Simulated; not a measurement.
A plane-wave DFT run (scalar-relativistic PAW potentials unless the input names others): input and command.

```yaml
crystal:
  lattice:
    - [4.7998993997, 0.0, 0.0]
    - [-2.3999496998, 4.1568348157, 0.0]
    - [0.0, 0.0, 3.0177532325]
  atoms:
    - { symbol: Zr, position: [0.0, 0.0, 0.0] }
    - { symbol: Co, position: [0.5, 0.0, 0.5] }
    - { symbol: Co, position: [0.5, 0.5, 0.5] }
    - { symbol: Co, position: [0.0, 0.5, 0.5] }
    - { symbol: B, position: [0.3333333333, 0.6666666667, 0.0] }
    - { symbol: B, position: [0.6666666667, 0.3333333333, 0.0] }
basis:
  ecutwfc: 420
kpoints:
  mp_grid: { grid: [1, 1, 1] }
hamiltonian:
  xc: pbe
scf:
  occupations: { method: gaussian, width: 0.1 }
  max_iter: 100
output:
  forces: true
  eigenvalues: true
  stress: true
```

```bash
dft run input.yaml --threads 1 --pin off --max-ram 2560MiB --backend cpu --events-out ev --progress --plain --runs-dir out
```

Abridged log:
```
Basis set: ecut = 420 eV, 1163 PW (Γ), exchange–correlation on 72×72×48 points (8 copies of the dense FFT grid, shifted against one another)
Bands: 42, of which v1, the nominal top of the filled ones, is band 35 counted from 1 (34 counted from 0)
Symmetry: 24 space group operations
k-points: 1
SCF iter   1: F=—  HF=-19874.794389 eV  |F-HF|=—  |Δ(HF+E_count)|=         —  Δρ=6.46e-2  dr2=1.07e0  ethr=1.77e-3  ⟨swp⟩=5.0  Hψ=136  notcnv=0
SCF iter   2: F=—  HF=-19874.638220 eV  |F-HF|=—  |Δ(HF+E_count)|=   1.56e-1  Δρ=4.05e-2  dr2=6.14e-1  ethr=1.55e-3  ⟨swp⟩=2.0  Hψ=53  notcnv=0  defer=1
SCF iter   3: F=—  HF=-19874.594585 eV  |F-HF|=—  |Δ(HF+E_count)|=   4.36e-2  Δρ=3.59e-2  dr2=4.79e-1  ethr=8.89e-4  ⟨swp⟩=2.0  Hψ=43  notcnv=0  defer=1
SCF iter   4: F=—  HF=-19874.564768 eV  |F-HF|=—  |Δ(HF+E_count)|=   2.98e-2  Δρ=1.28e-2  dr2=1.48e-1  ethr=6.94e-4  ⟨swp⟩=1.0  Hψ=41  notcnv=0  defer=1
SCF iter   5: F=—  HF=-19874.560388 eV  |F-HF|=—  |Δ(HF+E_count)|=   4.38e-3  Δρ=6.75e-3  dr2=5.10e-2  ethr=2.14e-4  ⟨swp⟩=1.0  Hψ=41  notcnv=0  defer=1
SCF iter   6: F=—  HF=-19874.559349 eV  |F-HF|=—  |Δ(HF+E_count)|=   1.04e-3  Δρ=1.14e-2  dr2=7.70e-2  ethr=7.40e-5  ⟨swp⟩=1.0  Hψ=41  notcnv=0  defer=1
SCF iter   7: F=—  HF=-19874.557283 eV  |F-HF|=—  |Δ(HF+E_count)|=   2.07e-3  Δρ=8.79e-3  dr2=3.87e-2  ethr=7.40e-5  ⟨swp⟩=1.0  Hψ=41  notcnv=0  defer=1
SCF iter   8: F=—  HF=-19874.556425 eV  |F-HF|=—  |Δ(HF+E_count)|=   8.58e-4  Δρ=6.87e-3  dr2=2.21e-2  ethr=5.60e-5  ⟨swp⟩=1.0  Hψ=41  notcnv=0  defer=1
SCF iter   9: F=—  HF=-19874.557300 eV  |F-HF|=—  |Δ(HF+E_count)|=   8.75e-4  Δρ=8.58e-3  dr2=3.82e-2  ethr=3.21e-5  ⟨swp⟩=1.0  Hψ=41  notcnv=0  defer=1
SCF iter  10: F=—  HF=-19874.555520 eV  |F-HF|=—  |Δ(HF+E_count)|=   1.78e-3  Δρ=1.86e-3  dr2=2.04e-3  ethr=3.21e-5  ⟨swp⟩=1.0  Hψ=41  notcnv=0  defer=1
SCF iter  11: F=—  HF=-19874.555270 eV  |F-HF|=—  |Δ(HF+E_count)|=   2.50e-4  Δρ=1.27e-3  dr2=1.07e-3  ethr=2.96e-6  ⟨swp⟩=1.0  Hψ=50  notcnv=0  defer=1
SCF iter  12: F=—  HF=-19874.555225 eV  |F-HF|=—  |Δ(HF+E_count)|=   4.45e-5  Δρ=2.50e-4  dr2=6.05e-5  ethr=1.55e-6  ⟨swp⟩=1.0  Hψ=41  notcnv=0  defer=1
SCF iter  13: F=—  HF=-19874.555234 eV  |F-HF|=—  |Δ(HF+E_count)|=   8.97e-6  Δρ=9.72e-5  dr2=4.79e-6  ethr=8.77e-8  ⟨swp⟩=2.0  Hψ=42  notcnv=0  defer=1
SCF iter  14: F=—  HF=-19874.555234 eV  |F-HF|=—  |Δ(HF+E_count)|=   2.06e-7  Δρ=1.88e-5  dr2=1.38e-7  ethr=6.94e-9  ⟨swp⟩=1.0  Hψ=41  notcnv=0  defer=1
SCF iter  15: F=-19874.555234 eV  HF=-19874.555234 eV  |F-HF|=1.00e-8  |Δ(HF+E_count)|=   8.03e-9  Δρ=5.53e-6  dr2=1.30e-8  ethr=1.45e-10  ⟨swp⟩=9.0  Hψ=153  notcnv=0
SCF 1 converged in 15 iterations: F = -19874.555234 eV  dr2 = 1.30e-8
SCF converged after 15 iterations
Free energy (F): -19874.555234 eV
Harris-Foulkes:  -19874.555234 eV  (|F-HF|=1.00e-8)
Internal energy: -19874.457334 eV  (E = F + TS)
E sigma→0 (E₀):  -19874.506284 eV
Entropy (-TS):   -0.097900 eV (-16.317 meV/atom)
Fermi energy:    18.677135 eV
--- Forces (eV/Å), atoms counted from 1 ---
  atom   1  Zr     0.00000000     0.00000000     0.00000000
  atom   2  Co     0.00000000     0.00000000     0.00000000
  atom   3  Co     0.00000000     0.00000000     0.00000000
  atom   4  Co     0.00000000     0.00000000     0.00000000
  atom   5  B      0.00000000     0.00000000     0.00000000
  atom   6  B      0.00000000     0.00000000     0.00000000
--- Stress (GPa, compression-positive) ---
       46.198389       0.000000       0.000000
        0.000000      46.198389       0.000000
        0.000000       0.000000     -19.220549
  P = ⅓ Tr σ = 24.3921 GPa (243.921 kbar)
```

**Question.** What is wrong with this input?

**Answer.** The fault is one k-point for a small cell (kpoints.mp_grid.grid: [9, 9, 12] → [1, 1, 1], the first being the value of the sound run). Setting it back cures it. The run converged all the same, with an energy at zero smearing 502 meV/atom above the reference's, pressure 24.39 GPa, largest force 0.000 eV/Å, no gap on the mesh, so convergence alone doesn't show that an input is right. A reference run on usual settings, whose relaxation ended at this geometry, converged, and the end of its own relaxation has pressure 8.01 GPa, largest force 0.000 eV/Å, no gap on the mesh (its cell was held, or driven to that pressure on purpose).

Timing: of two timed runs behind this (inputs of 6 atoms), the shorter took 0.91 s of wall time and the longer 29 s, on one thread (processor not recorded). Among them: PBE fixed-volume relaxation, 29 s. The program was a development build.
